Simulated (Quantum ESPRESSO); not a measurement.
As in Quantum ESPRESSO: the effect of strain

The system is As.

```
As
1.0
     1.88080    1.08588    3.37350
    -1.88080    1.08588    3.37350
     0.00000   -2.17176    3.37350
As
2
Direct
  0.22600 0.22600 0.22600
  0.77400 0.77400 0.77400
```

Alike in all runs:

* Program: Quantum ESPRESSO 7.5
* Task: relaxation of the atoms
* Functional: PBEsol
* Potentials or basis: GBRV 1.5 PBEsol
* Cutoff: 612 eV
* Density cutoff: 4898 eV
* k mesh: 9 × 9 × 9
* Occupations: fermi-dirac, width 0.05 eV
* Spin: no spin polarisation
* Kind of strain: uniaxial_z
* Mixing beta: 0.5
* Most SCF iterations: 120
* SCF threshold: 4e-10 Ry
* Most ionic steps: 40
* Forc conv thr: 0.0004 Ry/bohr
* Etot conv thr: 1e-05 Ry

Each run relaxes the cell or the atoms first.

| strain | pressure (GPa) |
| --- | --- |
| -0.04 | ? |
| -0.02 | 0.2 |
| -0.01 | -0.1 |
| 0 | -0.5 |
| 0.01 | -0.8 |
| 0.02 | -1.1 |
| 0.04 | -1.6 |

Problem. What does the run with strain -0.04 give?

Solution. Pressure 1.1 GPa.

Worked out: A straight line through the other rows of the pressure, of slope -30.4 GPa per unit of strain, extrapolates to 0.8 GPa, against the run's 1.1.

Cost: 7 timed runs behind this (PBEsol relaxation; inputs of 2 atoms) took 52 to 61 s of wall time each (median 57 s), on 2 MPI ranks of Arm Neoverse V1. Launch command: `OMP_NUM_THREADS=1 mpirun -n 2 pw.x -nk 2 -in pw.in > pw.out`. The hosts were shared with other jobs.
